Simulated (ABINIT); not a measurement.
Runs of ABINIT 10.8.3 (patched build) on LaTe. Symmetry: Fm-3m, No. 225, cubic system. The conventional cell has a = 6.436 Å, b = 6.436 Å, c = 6.436 Å, α = 90.00°, β = 90.00°, γ = 90.00°. Around La (site symmetry m-3m) lie 6 Te at 3.22 Å. Te (site symmetry m-3m) has 6 La at 3.22 Å as nearest neighbours. 

```tsv
task	k mesh	mesh quality	gap on the mesh (eV)	pressure (GPa)
single point	6 × 6 × 6	not flagged	none	-2.6
single point	9 × 9 × 9	not flagged	none	-2.6
band structure	7 × 7 × 7	not flagged	none	-2.5
single point	3 × 3 × 3	coarse	none	(a)
single point	4 × 4 × 4	coarse	none	-2.6
```

Alike in all rows: level LDA; potentials or basis JTH PAW LDA v2.0; no spin polarisation; cell as given; cutoff (eV) 680; smearing fermi-dirac 0.05 eV.

Question: Estimate the missing entries.

Answer: (a) -2.1.

Caveats: some runs use coarse meshes.

A k mesh can miss the band edges, and the runs leave out spin-orbit coupling on La, Te.

A gap of «none» marks a metal or a gap under the smearing width.

Not every run made on this cell is shown here.

Wall times with 2 atoms in the input: LDA single point (4 runs), 8.4 to 64 s each; LDA band structure, 2.4 min. They ran on one thread of Arm Neoverse V1 or Arm Neoverse V2. Launch command: `abinit run.abi > log 2>&1`. Each time covers all that its run computed. The hosts were shared, so the times are rough.
